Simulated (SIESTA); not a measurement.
BaBrF: equation of state with PBEsol

The system is BaBrF.

```
Ba Br F
1.0
     4.50800    0.00000    0.00000
     0.00000    4.50800    0.00000
     0.00000    0.00000    7.44100
Ba Br F
2 2 2
Cartesian
  0.0000 2.2540 6.0190
  2.2540 0.0000 1.4220
  0.0000 2.2540 2.6066
  2.2540 0.0000 4.8344
  2.2540 2.2540 0.0000
  0.0000 0.0000 0.0000
```

```yaml
Program: SIESTA 5.4.2
Task: equation of state
Functional: PBEsol
Potentials_or_basis: PseudoDojo 0.4 standard (PBEsol files)
Basis: DZP (energy shift 0.003 Ry; two zetas on semicore shells; d shell added on Ba)
Grid_cutoff: 800 Ry
Energy_shift: 0.003 Ry
k_mesh: 6 × 6 × 4
Occupations: fermi-dirac, width 0.05 eV
Spin: no spin polarisation
```

| Item | Value |
| --- | --- |
| Equilibrium volume | 24.76 Å³/atom |
| Bulk modulus at fixed shape and positions | 49 GPa |
| Pressure derivative of the bulk modulus | 4.9 |

Energy against volume, from the lowest point:
| volume (Å³/atom) | energy (meV/atom) |
| --- | --- |
| 23.691 | 7.66 |
| 24.195 | 2.07 |
| 24.699 | 0.00 |
| 25.203 | 1.15 |
| 25.707 | 5.11 |
| 26.211 | 11.51 |
| 26.715 | 20.16 |

All runs of the series together: 9.2 min on 1 thread of Intel(R) Xeon(R) 6975P-C (Granite Rapids), with other jobs on the host.

Caveat: this set's barium file shifts pressures by up to 1 GPa against other sets; the cell was scaled at fixed shape and fractional positions, which overstates the stiffness of a crystal with free parameters, most of all of layers and chains; the basis of atomic orbitals isn't converged, which shifts pressures, moduli and gaps. Spin-orbit coupling is left out, which matters for the levels of Ba.
